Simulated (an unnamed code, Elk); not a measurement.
Files that Elk wrote for Tl, in atomic units. The calculation used DFT, PBE, all-electron APW+lo, Dirac cores, scalar-relativistic bands in Elk 11.2.3 with local patches.

```xyz
2
Lattice="3.4560 0.0000 0.0000 -1.7280 2.9930 0.0000 0.0000 0.0000 5.5250" Properties=species:S:1:pos:R:3 pbc="T T T"
Tl    0.0000    1.9953    1.3813
Tl    1.7280    0.9977    4.1438
```

The cell is a measured one (Crystallography Open Database entry 9008519); the temperature and pressure of the measurement aren't taken into account, and nothing was relaxed.

Settings: a Γ-centred 11×11×6 k mesh, Fermi–Dirac smearing of 0.0544 eV, R·Kmax = 8 on the mean sphere radius, lmax = 10, no spin polarisation; the unnamed code's LAPW agrees with Elk's plain run of this crystal in finding no gap (where the two part, Elk's levels and gaps are left out).

EFG.OUT

```
(electric field gradient tensor is in Cartesian coordinates)
Species :    1 (Tl), atom :    1
 EFG tensor :
 -0.1289580166     -0.3806553360E-11  0.4255106099E-16
 -0.3806553360E-11 -0.1289580167     -0.1509267165E-16
  0.4255106099E-16 -0.1509267165E-16  0.2579160333    
 trace :  -0.2053912596E-14
 eigenvalues :
 -0.1289580167     -0.1289580166      0.2579160333    
Species :    1 (Tl), atom :    2
 EFG tensor :
 -0.1289580166     -0.2619483884E-11  0.4606471658E-16
 -0.2619483884E-11 -0.1289580167     -0.7385852580E-17
  0.4606471658E-16 -0.7385852580E-17  0.2579160333    
 trace :  -0.1110223025E-15
 eigenvalues :
 -0.1289580167     -0.1289580166      0.2579160333
```

EVALCORE.OUT

```
Species :    1 (Tl), atom :    1
 n =  1, l =  0, k =  1 :   -3141.428498    
 n =  2, l =  0, k =  1 :   -558.5717458    
 n =  2, l =  1, k =  1 :   -536.0691914    
 n =  2, l =  1, k =  2 :   -460.1414952    
 n =  3, l =  0, k =  1 :   -133.0530538    
 n =  3, l =  1, k =  1 :   -122.9275462    
 n =  3, l =  1, k =  2 :   -106.0463772    
 n =  3, l =  2, k =  2 :   -89.38252979    
 n =  3, l =  2, k =  3 :   -85.77824776    
 n =  4, l =  0, k =  1 :   -29.43110924    
 n =  4, l =  1, k =  1 :   -25.07159754    
 n =  4, l =  1, k =  2 :   -20.96726099    
 n =  4, l =  2, k =  2 :   -13.86481226    
 n =  4, l =  2, k =  3 :   -13.09914998    
 n =  4, l =  3, k =  3 :   -3.931066541    
 n =  4, l =  3, k =  4 :   -3.761929765    
 n =  5, l =  0, k =  1 :   -4.450531039    
Species :    1 (Tl), atom :    2
 n =  1, l =  0, k =  1 :   -3141.428498    
 n =  2, l =  0, k =  1 :   -558.5717458    
 n =  2, l =  1, k =  1 :   -536.0691914    
 n =  2, l =  1, k =  2 :   -460.1414952    
 n =  3, l =  0, k =  1 :   -133.0530538    
 n =  3, l =  1, k =  1 :   -122.9275462    
 n =  3, l =  1, k =  2 :   -106.0463772    
 n =  3, l =  2, k =  2 :   -89.38252979    
 n =  3, l =  2, k =  3 :   -85.77824776    
 n =  4, l =  0, k =  1 :   -29.43110924    
 n =  4, l =  1, k =  1 :   -25.07159754    
 n =  4, l =  1, k =  2 :   -20.96726099    
 n =  4, l =  2, k =  2 :   -13.86481226    
 n =  4, l =  2, k =  3 :   -13.09914998    
 n =  4, l =  3, k =  3 :   -3.931066541    
 n =  4, l =  3, k =  4 :   -3.761929765    
 n =  5, l =  0, k =  1 :   -4.450531039
```

LINENGY.OUT

```
Species : 1 (Tl), atom : 1
 APW functions :
  l = 0, energy derivative = 0 :   0.1500000000    
  l = 1, energy derivative = 0 :   0.1500000000    
  l = 2, energy derivative = 0 :   0.1500000000    
  l = 3, energy derivative = 0 :   0.1500000000    
  l = 4, energy derivative = 0 :   0.1500000000    
  l = 5, energy derivative = 0 :   0.1500000000    
  l = 6, energy derivative = 0 :   0.1500000000    
  l = 7, energy derivative = 0 :   0.1500000000    
  l = 8, energy derivative = 0 :   0.1500000000    
  l = 9, energy derivative = 0 :   0.1500000000    
  l = 10, energy derivative = 0 :   0.1500000000    
 local-orbital functions :
  l.o. = 1, l = 0, energy derivative = 0 :   0.1500000000    
  l.o. = 1, l = 0, energy derivative = 1 :   0.1500000000    
  l.o. = 2, l = 1, energy derivative = 0 :   0.1500000000    
  l.o. = 2, l = 1, energy derivative = 1 :   0.1500000000    
  l.o. = 3, l = 2, energy derivative = 0 :   0.1500000000    
  l.o. = 3, l = 2, energy derivative = 1 :   0.1500000000    
  l.o. = 4, l = 1, energy derivative = 0 :   0.1500000000    
  l.o. = 4, l = 1, energy derivative = 0 :   -2.433799336    
  l.o. = 5, l = 2, energy derivative = 0 :   0.1500000000    
  l.o. = 5, l = 2, energy derivative = 0 :  -0.2046851066    
Species : 1 (Tl), atom : 2
 APW functions :
  l = 0, energy derivative = 0 :   0.1500000000    
  l = 1, energy derivative = 0 :   0.1500000000    
  l = 2, energy derivative = 0 :   0.1500000000    
  l = 3, energy derivative = 0 :   0.1500000000    
  l = 4, energy derivative = 0 :   0.1500000000    
  l = 5, energy derivative = 0 :   0.1500000000    
  l = 6, energy derivative = 0 :   0.1500000000    
  l = 7, energy derivative = 0 :   0.1500000000    
  l = 8, energy derivative = 0 :   0.1500000000    
  l = 9, energy derivative = 0 :   0.1500000000    
  l = 10, energy derivative = 0 :   0.1500000000    
 local-orbital functions :
  l.o. = 1, l = 0, energy derivative = 0 :   0.1500000000    
  l.o. = 1, l = 0, energy derivative = 1 :   0.1500000000    
  l.o. = 2, l = 1, energy derivative = 0 :   0.1500000000    
  l.o. = 2, l = 1, energy derivative = 1 :   0.1500000000    
  l.o. = 3, l = 2, energy derivative = 0 :   0.1500000000    
  l.o. = 3, l = 2, energy derivative = 1 :   0.1500000000    
  l.o. = 4, l = 1, energy derivative = 0 :   0.1500000000    
  l.o. = 4, l = 1, energy derivative = 0 :   -2.433799336    
  l.o. = 5, l = 2, energy derivative = 0 :   0.1500000000    
  l.o. = 5, l = 2, energy derivative = 0 :  -0.2046851066
```

Task: Convert the first atom's largest eigenvalue in EFG.OUT to Vzz in SI units.

Result: Elk prints second derivatives of an electron's potential energy, so Vzz = −(0.2579) × 9.7174×10²¹ V/m² = -2.51×10²¹ V/m².

Task: The reference level, the Fermi level, lies at 0.20507 Ha. How far below it, in eV, is the 3s level of the first atom?

Result: 3626.1 eV.

Wall time with 2 atoms in the input: unnamed code, 51 s, on one thread (processor not recorded). The unnamed code was a development build.
